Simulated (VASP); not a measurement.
Fe2Si: equation of state with PBE

The system is Fe2Si.

```
Fe Si
1.0
     3.89994    0.00000    0.00000
    -1.94997    3.37745    0.00000
     0.00000    0.00000    4.81744
Fe Si
4 2
Cartesian
  0.0000 0.0000 0.0000
  0.0000 0.0000 2.4087
  1.9500 1.1258 1.5461
  0.0000 2.2516 3.2714
  0.0000 2.2516 0.8728
  1.9500 1.1258 3.9446
```

The cell comes from a database or a generator and needn't be the stable form of this composition.

| Item | Value |
| --- | --- |
| Program | VASP 6.6.1 |
| Task | equation of state |
| Functional | PBE |
| Potentials or basis | VASP PAW PBE potentials, release 64 (Fe, Si) |
| Cutoff | 520 eV |
| k mesh | 8 × 8 × 6 |
| Occupations | fermi-dirac, width 0.05 eV |
| Spin | collinear spin, ferromagnetic start |
| Starting moments | [3.0, 3.0, 3.0, 3.0, 0.0, 0.0] μB |

| Item | Value |
| --- | --- |
| Equilibrium volume | 10.76 Å³/atom |
| Bulk modulus at fixed shape and positions | 237 GPa |
| Pressure derivative of the bulk modulus | 4.7 |

Energy against volume, from the lowest point:
```csv
volume (Å³/atom),energy (meV/atom)
9.941,53.82
10.153,28.50
10.364,11.67
10.576,2.43
10.787,0.00
10.999,3.65
11.210,12.72
```

All runs of the series together: 33 min on 1 thread of Intel(R) Xeon(R) Platinum 8488C (Sapphire Rapids), on a shared host.

Caveat: the cell was scaled at fixed shape and fractional positions, which overstates the stiffness of a crystal with free parameters, most of all of layers and chains.
